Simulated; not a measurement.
Deforming CdO

```
CELL_PARAMETERS angstrom
0.00000 2.36099 2.36099
2.36099 0.00000 2.36099
2.36099 2.36099 0.00000
ATOMIC_POSITIONS crystal
Cd 0.00000 0.00000 0.00000
O 0.50000 0.50000 0.50000
```

Atoms are numbered in the order listed.

The cell is the one relaxed in the Materials Project (mp-1132), not relaxed further here; entries there can be hypothetical.

Computed with an electronic-structure code, DFT, PBE, all-electron LAPW, scalar-relativistic.

Sampling and basis: a Γ-centred 13×13×13 k mesh, Fermi–Dirac smearing of 0.05 eV, basis error target 0.25 meV/atom, no spin polarisation.

The unchanged cell is at 3.89 GPa.

In a metal, stresses and small energies carry noise from the k mesh.

x, y and z are the Cartesian axes of the cell as listed; fractional coordinates follow a strain, and an engineering shear is twice the off-diagonal strain component.

One change gave: energy change +5 meV/atom; stress change (xx, yy, zz, yz, xz, xy) 0.00, 0.00, 0.00, 1.32, 1.32, 1.32 GPa, compression positive. Which change was it?
A. equal xy, yz and zx engineering shear strains of +3 %
B. equal xy, yz and zx engineering shear strains of -3 %
C. atom 2 (O) moved by (0.1200, 0.0000, 0.0000) Å

B. For equal xy, yz and zx engineering shear strains of +3 %: energy change +6 meV/atom; stress change (xx, yy, zz, yz, xz, xy) 0.00, 0.00, 0.00, -1.48, -1.48, -1.48 GPa, compression positive. For atom 2 (O) moved by (0.1200, 0.0000, 0.0000) Å: energy change +13 meV/atom; stress change (xx, yy, zz, yz, xz, xy) 2.78, -0.12, -0.12, 0.00, 0.00, 0.00 GPa, compression positive; change of the force on O2 (-0.440, 0.000, 0.000) eV/Å.

What force constant does this one finite step give for O2 along its displacement (all its periodic images move with it)?

k = −ΔF·u/|u|² = 3.67 eV/Å², so the force pulls the atom back.

Timing: 4 timed runs behind this (inputs of 2 atoms) took 27 to 99 s of wall time each, on one thread of Arm Neoverse V1 (where recorded). Launch command of the longest: `dft run input.yaml --threads 1 --pin off --max-ram 2048MiB --backend cpu --events-out ev --progress --plain --runs-dir out`. Some hosts were shared, so the times are rough. The program was a development build.
